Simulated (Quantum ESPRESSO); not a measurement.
Here is a Quantum ESPRESSO 7.5 calculation.

Contents of pw.in:

```
&CONTROL
  calculation = 'scf'
  prefix = 'pwscf'
  outdir = './tmp'
  pseudo_dir = './pseudo'
  tprnfor = .true.
  tstress = .true.
  disk_io = 'low'
/
&SYSTEM
  ibrav = 0
  nat = 2
  ntyp = 2
  ecutwfc = 88
  nbnd = 23
  input_dft = 'vdw-df-obk8'
  occupations = 'smearing'
  smearing = 'fd'
  degauss = 0.00367493
/
&ELECTRONS
  conv_thr = 4d-10
  electron_maxstep = 120
  mixing_beta = 0.5
/
ATOMIC_SPECIES
Ta   180.9479 Ta_ONCV_PBE-1.2.upf
C     12.0110 C_ONCV_PBE-1.2.upf
CELL_PARAMETERS angstrom
   0.0000000000    2.2230000000    2.2230000000
   2.2230000000    0.0000000000    2.2230000000
   2.2230000000    2.2230000000    0.0000000000
ATOMIC_POSITIONS angstrom
Ta     0.0000000000    0.0000000000    0.0000000000
C      2.2230000000    2.2230000000    2.2230000000
K_POINTS automatic
10 10 10 0 0 0
```

bands.in

```
&CONTROL
  calculation = 'bands'
  prefix = 'pwscf'
  outdir = './tmp'
  pseudo_dir = './pseudo'
  disk_io = 'low'
  verbosity = 'high'
/
&SYSTEM
  ibrav = 0
  nat = 2
  ntyp = 2
  ecutwfc = 88
  nbnd = 23
  input_dft = 'vdw-df-obk8'
  occupations = 'smearing'
  smearing = 'fd'
  degauss = 0.00367493
/
&ELECTRONS
  conv_thr = 1d-08
  electron_maxstep = 120
  mixing_beta = 0.5
  diago_full_acc = .true.
  startingwfc = 'random'
/
ATOMIC_SPECIES
Ta   180.9479 Ta_ONCV_PBE-1.2.upf
C     12.0110 C_ONCV_PBE-1.2.upf
CELL_PARAMETERS angstrom
   0.0000000000    2.2230000000    2.2230000000
   2.2230000000    0.0000000000    2.2230000000
   2.2230000000    2.2230000000    0.0000000000
ATOMIC_POSITIONS angstrom
Ta     0.0000000000    0.0000000000    0.0000000000
C      2.2230000000    2.2230000000    2.2230000000
K_POINTS crystal
60
 0.0000000000  0.0000000000  0.0000000000 1
 0.0625000000  0.0000000000  0.0625000000 1
 0.1250000000  0.0000000000  0.1250000000 1
 0.1875000000  0.0000000000  0.1875000000 1
 0.2500000000  0.0000000000  0.2500000000 1
 0.3125000000  0.0000000000  0.3125000000 1
 0.3750000000  0.0000000000  0.3750000000 1
 0.4375000000  0.0000000000  0.4375000000 1
 0.5000000000  0.0000000000  0.5000000000 1
 0.5000000000  0.0625000000  0.5625000000 1
 0.5000000000  0.1250000000  0.6250000000 1
 0.5000000000  0.1875000000  0.6875000000 1
 0.5000000000  0.2500000000  0.7500000000 1
 0.4375000000  0.3125000000  0.7500000000 1
 0.3750000000  0.3750000000  0.7500000000 1
 0.3375000000  0.3375000000  0.6750000000 1
 0.3000000000  0.3000000000  0.6000000000 1
 0.2625000000  0.2625000000  0.5250000000 1
 0.2250000000  0.2250000000  0.4500000000 1
 0.1875000000  0.1875000000  0.3750000000 1
 0.1500000000  0.1500000000  0.3000000000 1
 0.1125000000  0.1125000000  0.2250000000 1
 0.0750000000  0.0750000000  0.1500000000 1
 0.0375000000  0.0375000000  0.0750000000 1
 0.0000000000  0.0000000000  0.0000000000 1
 0.0625000000  0.0625000000  0.0625000000 1
 0.1250000000  0.1250000000  0.1250000000 1
 0.1875000000  0.1875000000  0.1875000000 1
 0.2500000000  0.2500000000  0.2500000000 1
 0.3125000000  0.3125000000  0.3125000000 1
 0.3750000000  0.3750000000  0.3750000000 1
 0.4375000000  0.4375000000  0.4375000000 1
 0.5000000000  0.5000000000  0.5000000000 1
 0.5250000000  0.4500000000  0.5250000000 1
 0.5500000000  0.4000000000  0.5500000000 1
 0.5750000000  0.3500000000  0.5750000000 1
 0.6000000000  0.3000000000  0.6000000000 1
 0.6250000000  0.2500000000  0.6250000000 1
 0.5833333333  0.2500000000  0.6666666667 1
 0.5416666667  0.2500000000  0.7083333333 1
 0.5000000000  0.2500000000  0.7500000000 1
 0.5000000000  0.2857142857  0.7142857143 1
 0.5000000000  0.3214285714  0.6785714286 1
 0.5000000000  0.3571428571  0.6428571429 1
 0.5000000000  0.3928571429  0.6071428571 1
 0.5000000000  0.4285714286  0.5714285714 1
 0.5000000000  0.4642857143  0.5357142857 1
 0.5000000000  0.5000000000  0.5000000000 1
 0.4821428571  0.4821428571  0.5357142857 1
 0.4642857143  0.4642857143  0.5714285714 1
 0.4464285714  0.4464285714  0.6071428571 1
 0.4285714286  0.4285714286  0.6428571429 1
 0.4107142857  0.4107142857  0.6785714286 1
 0.3928571429  0.3928571429  0.7142857143 1
 0.3750000000  0.3750000000  0.7500000000 1
 0.6250000000  0.2500000000  0.6250000000 1
 0.5937500000  0.1875000000  0.5937500000 1
 0.5625000000  0.1250000000  0.5625000000 1
 0.5312500000  0.0625000000  0.5312500000 1
 0.5000000000  0.0000000000  0.5000000000 1
```

Potentials or basis: SG15 PBE 1.2.

The run is started by

```sh
$ OMP_NUM_THREADS=1 pw.x -in pw.in > pw.out
$ OMP_NUM_THREADS=1 pw.x -in bands.in > bands.out
```

Q: Predict the pressure.

A: 1.9 GPa.

Q: Estimate the band gap on the k mesh.

A: None (metal or under the smearing width).

Levels at the corners of the path, in eV from the Fermi level:
```csv
point,band 11,band 12,band 13,band 14,band 15,band 16,band 17,band 18,band 19,band 20
Γ,-20.43,-14.66,-1.29,-1.29,-1.29,-0.42,-0.42,-0.42,0.75,0.75
X,-20.44,-12.64,-4.44,-4.42,-1.66,-1.66,2.71,4.09,4.09,7.07
W,-20.44,-11.72,-5.20,-4.84,-4.84,1.67,1.67,4.10,5.12,6.48
K,-20.43,-11.84,-5.76,-4.73,-3.75,-0.52,3.16,4.01,6.39,6.47
Γ,-20.43,-14.66,-1.29,-1.29,-1.29,-0.42,-0.42,-0.42,0.75,0.75
L,-20.43,-10.23,-8.59,-5.42,-5.42,2.73,2.73,3.74,5.67,10.01
U,-20.43,-11.84,-5.76,-4.73,-3.75,-0.52,3.16,4.01,6.39,6.47
W,-20.44,-11.72,-5.20,-4.84,-4.84,1.67,1.67,4.10,5.12,6.48
L,-20.43,-10.23,-8.59,-5.42,-5.42,2.73,2.73,3.74,5.67,10.01
K,-20.43,-11.84,-5.76,-4.73,-3.75,-0.52,3.16,4.01,6.39,6.47
U,-20.43,-11.84,-5.76,-4.73,-3.75,-0.52,3.16,4.01,6.39,6.47
X,-20.44,-12.64,-4.44,-4.42,-1.66,-1.66,2.71,4.09,4.09,7.07
```

Caveat: the potentials were made for another functional, which shifts forces and pressure; spin-orbit coupling is left out, which moves the levels of the heavy elements.

Time and hardware: the optB88-vdW band structure behind this (2 atoms in its input) needed 3.5 min of wall time on one thread of AMD EPYC 7B13 (Zen 3). The host was shared, so the time is rough.
